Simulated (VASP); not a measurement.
Crystal: LiMnO2.

```
CELL_PARAMETERS angstrom
2.72037 -1.40494 0.00000
2.72037 1.40494 0.00000
-2.36769 0.00000 4.80626
ATOMIC_POSITIONS crystal
Mn 0.00000 0.00000 0.00000
O 0.27363 0.27363 0.76623
O 0.72637 0.72637 0.23377
Li 0.50000 0.50000 0.50000
```

The cell comes from a database or a generator and needn't be the stable form of this composition.

| Item | Value |
| --- | --- |
| Program | VASP 6.6.1 |
| Task | single point |
| Functional | PBE |
| Potentials or basis | VASP PAW PBE potentials, release 64 (Mn_pv, O, Li_sv) |
| Cutoff | 520 eV |
| k mesh | 11 × 11 × 6 |
| Occupations | fermi-dirac, width 0.05 eV |
| Spin | collinear spin, ferromagnetic start |
| Starting moments | [4.0, 0.0, 0.0, 0.0] μB |

On this cell: largest force 0.199 eV/Å; net moment 4.00 μB per cell; site moments Mn +3.58; O +0.12; Li +0.00 μB; band gap on the k mesh 0.34 eV, indirect (least direct gap 0.44 eV).

The same run follows on a disturbed copy (atoms moved at random, drawn with an rms of 0.05 Å):

```
Mn O Li
1.0
     2.72037   -1.40494    0.00000
     2.72037    1.40494    0.00000
    -2.36769    0.00000    4.80626
Mn O Li
1 2 1
Direct
  0.99458 0.01545 0.01344
  0.26960 0.26268 0.76299
  0.74039 0.71930 0.23777
  0.49984 0.49014 0.50280
```

Q: What changes?

A: The energy moves by +18.0 meV/atom; largest force 1.756 eV/Å; net moment 4.00 μB per cell; site moments Mn +3.59; O +0.11, +0.12; Li +0.00 μB; band gap on the k mesh 0.32 eV, indirect (least direct gap 0.42 eV).

Forces in eV/Å, atoms in the order of the input:
```
Mn  -0.499 -0.694 -1.534
O    0.411  0.152  0.778
O    0.068  0.542  0.447
Li   0.020  0.000  0.309
```

Caveats: an odd mesh through Γ misses points on the zone boundary, where band edges often lie; a cell with one magnetic atom can't hold antiferromagnetic order, which such compounds often take.

Timing: of two timed runs behind this (PBE single point; inputs of 4 atoms), the shorter needed 5.8 min of wall time and the longer 7.9 min, on one MPI rank of Intel Xeon Platinum 8488C (Sapphire Rapids). Launch command: `mpirun -np 1 vasp_std > vasp.out`. The hosts were shared, so the times are rough.
